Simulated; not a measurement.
The system is ScAl3.

```
Sc Al
1.0
     4.08781    0.00000    0.00000
     0.00000    4.08781    0.00000
     0.00000    0.00000    4.08781
Sc Al
1 3
Direct
  0.00000 0.00000 0.00000
  0.50000 0.50000 0.00000
  0.00000 0.50000 0.50000
  0.50000 0.00000 0.50000
```

The cell is a database's computed one.

Base run:

| Property | Result |
| --- | --- |
| Program | unnamed code |
| Functional | PBEsol |
| Potentials or basis | all-electron LAPW, scalar-relativistic |
| Cutoff | 164 eV |
| Density cutoff | 658 eV |
| Basis error allowed | 0.002 eV/atom |
| k mesh | 7 × 7 × 7 |
| Occupations | fermi-dirac, width 0.05 eV |
| Spin | no spin polarisation |

Its results: pressure -1.1 GPa.

Question: The run is repeated on the same cell with these changes: functional from PBEsol to r2SCAN. What comes out?

Answer: Pressure -0.1 GPa.

Not every run made on this cell is shown here.

Time and hardware: of two timed runs behind this (inputs of 4 atoms), the shorter took 25 s of wall time and the longer 36 s, on 2 threads of Intel Xeon at 2.5 GHz (Skylake/Cascade Lake). The hosts were shared with other jobs. The program was a development build.
